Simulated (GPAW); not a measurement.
Crystal: Al.

```
Al
1.0
     2.82708    0.00000    0.00000
    -1.41354    2.44832    0.00000
     0.00000    0.00000    9.18599
Al
4
Direct
  0.66667 0.33333 0.75000
  0.00000 0.00000 0.50000
  0.33333 0.66667 0.25000
  0.00000 0.00000 0.00000
```

This isn't the form of Al at room conditions, which is fcc.

* Program: GPAW 26.7.0
* Task: relaxation of cell and atoms
* Functional: PBEsol
* Dispersion: D3(BJ)
* Potentials or basis: PAW data sets generated in the run's folder for this functional
* Cutoff: 600 eV
* Basis: pw
* k mesh: 9 × 9 × 3
* Occupations: fermi-dirac, width 0.05 eV
* Spin: no spin polarisation

At the start: pressure -1.6 GPa; volume 15.90 Å³/atom.

How do energy, volume and symmetry change on relaxing?

Over 6 steps the energy falls by 4.1 meV/atom and the volume is 15.61 Å³/atom (-1.8 %); space group P6_3/mmc (No. 194, to 0.05 Å).

Step by step:
```tsv
step	energy change (eV)	largest force (eV/Å)	pressure (GPa)	volume (Å³)
1	0.0000	0.0000	-1.60	63.58
2	-0.0023	0.0000	-1.45	63.47
3	-0.0152	0.0000	0.69	62.04
4	-0.0158	0.0000	0.24	62.32
5	-0.0159	0.0000	0.24	62.33
6	-0.0162	0.0000	0.08	62.46
```

Final structure:
```
CELL_PARAMETERS angstrom
2.79233 0.00000 0.00000
-1.39617 2.41823 0.00000
0.00000 0.00000 9.24961
ATOMIC_POSITIONS crystal
Al 0.66667 0.33333 0.75000
Al 0.00000 0.00000 0.50000
Al 0.33333 0.66667 0.25000
Al 0.00000 0.00000 0.00000
```

Caveat: the real-space grid changes only in steps as the cell moves; pairwise dispersion overbinds metals, which lowers pressure and volume.

Timing: the PBEsol+D3(BJ) cell relaxation behind this (4 atoms in its input) took 50 s of wall time on one thread of Intel Xeon Platinum 8488C (Sapphire Rapids). The host was shared with other jobs.
